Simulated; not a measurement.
Crystal: MgS3.

```
CELL_PARAMETERS angstrom
4.23063 0.00000 0.00000
0.00000 4.83045 0.00000
0.00000 0.00000 3.66443
ATOMIC_POSITIONS crystal
S 0.50000 0.50000 0.65472
S 0.00000 0.00000 0.34525
S 0.50000 0.00000 0.55686
Mg 0.00000 0.50000 0.10984
```

The cell comes from a database or a generator and needn't be the stable form of this composition.

Base run:

| Item | Value |
| --- | --- |
| Program | unnamed code |
| Functional | LDA |
| Potentials or basis | built-in PAW |
| Cutoff | 420 eV |
| Density cutoff | 1680 eV |
| k mesh | 6 × 6 × 7 |
| Occupations | fermi-dirac, width 0.05 eV |
| Spin | no spin polarisation |

Its results: pressure -3.5 GPa; largest force 0.047 eV/Å.

Q: The run is repeated on the same cell with these changes: functional from LDA to r2SCAN; cutoff from 420 eV to 500 eV; density cutoff from 1680 eV to 2000 eV. What comes out?

A: Pressure -0.1 GPa; largest force 0.044 eV/Å.

Caveats: the PAW data sets come from PBE, with cores solved anew for the run's functional, which leaves a small shift of forces and pressure.

Not every run made on this cell is shown here.

Wall time of the runs with 4 atoms in the input: LDA band structure, 19 s; r2SCAN band structure, 26 s. They ran on 2 threads of Arm Neoverse V1. Each time covers all that its run computed. The hosts were shared, so the times are rough. The program was a development build.
